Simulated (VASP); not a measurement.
Crystal: SnS2 (Berndtite-2T).

```
Sn S
1.0
     3.63900    0.00000    0.00000
    -1.81950    3.15147    0.00000
     0.00000    0.00000    5.86800
Sn S
1 2
Cartesian
  0.0000 0.0000 0.0000
  1.8195 1.0505 4.4010
  0.0000 2.1010 1.4670
```

- Program: VASP 6.6.1
- Task: relaxation of cell and atoms
- Functional: PBE
- Potentials or basis: VASP PAW PBE potentials, release 64 (Sn_d, S_h)
- Cutoff: 980 eV
- k mesh: 8 × 8 × 5
- Occupations: fermi-dirac, width 0.05 eV
- Spin: no spin polarisation

At the start: pressure 4.3 GPa; volume 22.43 Å³/atom.

Problem. How do energy, volume and symmetry change on relaxing?

Solution. Over 39 steps the energy falls by 27.9 meV/atom and the volume is 27.01 Å³/atom (+20.4 %); space group P-3m1 (No. 164, to 0.05 Å).

The path:
```tsv
step	energy change (eV)	largest force (eV/Å)	pressure (GPa)	volume (Å³)
1	0.0000	0.2493	4.28	67.30
2	-0.0157	0.5976	-2.60	73.31
3	-0.0427	0.2485	0.13	70.53
4	-0.0475	0.1840	0.11	70.95
5	-0.0523	0.0555	0.06	71.80
6	-0.0573	0.0507	0.12	72.19
7	-0.0683	0.0329	0.38	73.35
8	-0.0739	0.0196	1.09	75.57
9	-0.0760	0.0189	0.82	76.18
10	-0.0789	0.1294	0.06	78.02
11	-0.0790	0.1410	-0.02	78.22
12	-0.0803	0.1160	-0.02	78.40
13	-0.0824	0.0419	-0.02	78.94
14	-0.0827	0.0096	-0.04	79.18
15	-0.0827	0.0122	-0.04	79.16
16	-0.0827	0.0051	0.01	79.14
17	-0.0827	0.0007	0.05	79.12
18	-0.0827	0.0126	0.12	79.08
19	-0.0827	0.0049	0.08	79.11
20	-0.0827	0.0036	0.08	79.13
21	-0.0828	0.0008	0.08	79.19
22	-0.0829	0.0090	0.08	79.31
23	-0.0829	0.0254	0.09	79.55
24	-0.0829	0.0180	0.09	79.45
25	-0.0830	0.0225	0.06	79.55
26	-0.0831	0.0351	-0.05	79.84
27	-0.0830	0.0601	-0.25	80.43
28	-0.0831	0.0426	-0.10	80.02
29	-0.0832	0.0382	-0.10	80.08
30	-0.0833	0.0246	-0.07	80.27
31	-0.0834	0.0028	-0.03	80.64
32	-0.0834	0.0061	-0.02	80.68
33	-0.0834	0.0126	-0.02	80.77
34	-0.0834	0.0087	-0.02	80.71
35	-0.0834	0.0074	-0.03	80.70
36	-0.0835	0.0103	0.01	80.75
37	-0.0835	0.0130	0.03	80.79
38	-0.0835	0.0185	0.08	80.88
39	-0.0836	0.0041	0.04	81.02
```

Final structure:
```
Sn S
1.0
     3.70223    0.00000    0.00000
    -1.85111    3.20622    0.00000
     0.00000    0.00000    6.82585
Sn S
1 2
Direct
  0.00000 0.00000 0.00000
  0.66667 0.33333 0.78351
  0.33333 0.66667 0.21649
```

Caveat: the volume moved by over 15 % at a fixed basis, so the end points are rough; this functional lacks dispersion, which binds the layers, so the pressure and a relaxed spacing across them are unreliable, and here the layers came unbound; the volume moved by +20 % from the deposited cell, more than functionals usually miss.

Cost: the PBE cell relaxation behind this (3 atoms in its input) needed 33 min on one MPI rank of Intel Xeon Platinum 8375C (Ice Lake). Command: `mpirun -np 1 vasp_std > vasp.out`. The host was shared with other jobs, which can slow a run.
